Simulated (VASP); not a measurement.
HgS:

```
CELL_PARAMETERS angstrom
4.14500 0.00000 0.00000
-2.07250 3.58968 0.00000
0.00000 0.00000 9.49600
ATOMIC_POSITIONS crystal
Hg 0.71980 0.00000 0.66667
Hg 0.00000 0.71980 0.33333
Hg 0.28020 0.28020 0.00000
S 0.48890 0.00000 0.16667
S 0.00000 0.48890 0.83333
S 0.51110 0.51110 0.50000
```

Measurements of this composition are mostly on another form, of space group No. 152.

```yaml
Program: VASP 6.6.1
Task: relaxation of cell and atoms
Functional: PBE
Potentials_or_basis: VASP PAW PBE potentials, release 64 (Hg, S)
Cutoff: 600 eV
k_mesh: 9 × 9 × 3
Occupations: gaussian, width 0.03 eV
Spin: no spin polarisation
```

At the start: pressure 4.7 GPa; volume 23.55 Å³/atom.

Where does the relaxation end?

Over 26 steps the energy falls by 35.2 meV/atom and the volume is 28.12 Å³/atom (+19.4 %); space group P3_221 (No. 154, to 0.05 Å).

Step by step:
| step | energy change (eV) | largest force (eV/Å) | pressure (GPa) | volume (Å³) |
| --- | --- | --- | --- | --- |
| 1 | 0.0000 | 0.4195 | 4.72 | 141.29 |
| 2 | -0.0964 | 0.4759 | -1.80 | 155.95 |
| 3 | -0.1350 | 0.1921 | 0.14 | 150.49 |
| 4 | -0.1429 | 0.1702 | 0.12 | 151.23 |
| 5 | -0.1609 | 0.0993 | 0.11 | 153.47 |
| 6 | -0.1706 | 0.1514 | 0.22 | 157.92 |
| 7 | -0.1714 | 0.1363 | 0.20 | 157.03 |
| 8 | -0.1761 | 0.1282 | -0.49 | 159.73 |
| 9 | -0.1761 | 0.1284 | -0.46 | 159.67 |
| 10 | -0.1795 | 0.1197 | -0.39 | 159.93 |
| 11 | -0.1884 | 0.0921 | -0.25 | 160.73 |
| 12 | -0.2000 | 0.0517 | 0.05 | 162.32 |
| 13 | -0.1930 | 0.1087 | 0.66 | 165.53 |
| 14 | -0.2024 | 0.0370 | 0.24 | 163.37 |
| 15 | -0.2058 | 0.0943 | -0.08 | 165.47 |
| 16 | -0.2062 | 0.1215 | -0.23 | 166.47 |
| 17 | -0.2095 | 0.0652 | -0.08 | 167.21 |
| 18 | -0.2106 | 0.0284 | 0.05 | 167.82 |
| 19 | -0.2106 | 0.0280 | 0.09 | 167.98 |
| 20 | -0.2110 | 0.0221 | -0.06 | 168.63 |
| 21 | -0.2110 | 0.0223 | -0.05 | 168.62 |
| 22 | -0.2111 | 0.0131 | 0.01 | 168.59 |
| 23 | -0.2112 | 0.0114 | 0.02 | 168.58 |
| 24 | -0.2111 | 0.0159 | 0.05 | 168.57 |
| 25 | -0.2112 | 0.0105 | 0.02 | 168.58 |
| 26 | -0.2112 | 0.0069 | -0.02 | 168.70 |

Final structure:
```yaml
crystal:
  lattice:
    - [4.46248, 0.00000, 0.00000]
    - [-2.23124, 3.86462, 0.00000]
    - [0.00000, 0.00000, 9.78238]
  atoms:
    - { symbol: Hg, position: [0.76825, 0.00000, 0.66667] }
    - { symbol: Hg, position: [0.00000, 0.76825, 0.33333] }
    - { symbol: Hg, position: [0.23175, 0.23175, 0.00000] }
    - { symbol: S, position: [0.44882, 0.00000, 0.16667] }
    - { symbol: S, position: [0.00000, 0.44882, 0.83333] }
    - { symbol: S, position: [0.55118, 0.55118, 0.50000] }
```

Caveat: the volume moved by over 15 % at a fixed basis, so the end points are rough; the volume moved by +19 % from the deposited cell, more than functionals usually miss.

The PBE cell relaxation behind this (6 atoms in its input) took 9.1 min on 2 MPI ranks of AMD EPYC 9R45 (Zen 5). Command: `mpirun -np 2 vasp_std > vasp.out`. The host was shared with other jobs, which can slow a run.
